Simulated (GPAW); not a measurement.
Crystal: CdSe.

```xyz
2
Lattice="0.0000 3.0703 3.0703 3.0703 0.0000 3.0703 3.0703 3.0703 0.0000" Properties=species:S:1:pos:R:3 pbc="T T T"
Cd    0.0000    0.0000    0.0000
Se    1.5351    1.5351    1.5351
```

Measurements of this composition are mostly on another form, of space group No. 186.

```yaml
Program: GPAW 26.7.0
Task: relaxation of cell and atoms
Functional: PBEsol
Potentials_or_basis: PAW data sets generated in the run's folder for this functional
Cutoff: 600 eV
Basis: pw
k_mesh: 8 × 8 × 8
Occupations: fermi-dirac, width 0.05 eV
Spin: no spin polarisation
```

At the start: pressure -1.6 GPa; volume 28.94 Å³/atom.

How do energy, volume and symmetry change on relaxing?

Over 11 steps the energy falls by 4.6 meV/atom and the volume is 27.99 Å³/atom (-3.3 %); space group F-43m (No. 216, to 0.05 Å).

Step by step:
| step | energy change (eV) | largest force (eV/Å) | pressure (GPa) | volume (Å³) |
| --- | --- | --- | --- | --- |
| 1 | 0.0000 | 0.0000 | -1.59 | 57.88 |
| 2 | -0.0023 | 0.0000 | -1.39 | 57.64 |
| 3 | -0.0057 | 0.0000 | -1.01 | 57.17 |
| 4 | -0.0085 | 0.0000 | -0.48 | 56.56 |
| 5 | -0.0092 | 0.0000 | 0.14 | 55.89 |
| 6 | -0.0092 | 0.0000 | 0.14 | 55.89 |
| 7 | -0.0092 | 0.0000 | 0.13 | 55.90 |
| 8 | -0.0092 | 0.0000 | 0.11 | 55.92 |
| 9 | -0.0092 | 0.0000 | 0.10 | 55.94 |
| 10 | -0.0093 | 0.0000 | 0.07 | 55.96 |
| 11 | -0.0093 | 0.0000 | 0.05 | 55.99 |

Final structure:
```
Cd Se
1.0
     0.00000    3.03632    3.03632
     3.03632    0.00000    3.03632
     3.03632    3.03632    0.00000
Cd Se
1 1
Direct
  0.00000 0.00000 0.00000
  0.25000 0.25000 0.25000
```

Caveat: the real-space grid changes only in steps as the cell moves.

Run time: the PBEsol cell relaxation behind this (2 atoms in its input) took 2.2 min on one thread of Arm Neoverse V1. The host was shared with other jobs, which can slow a run.
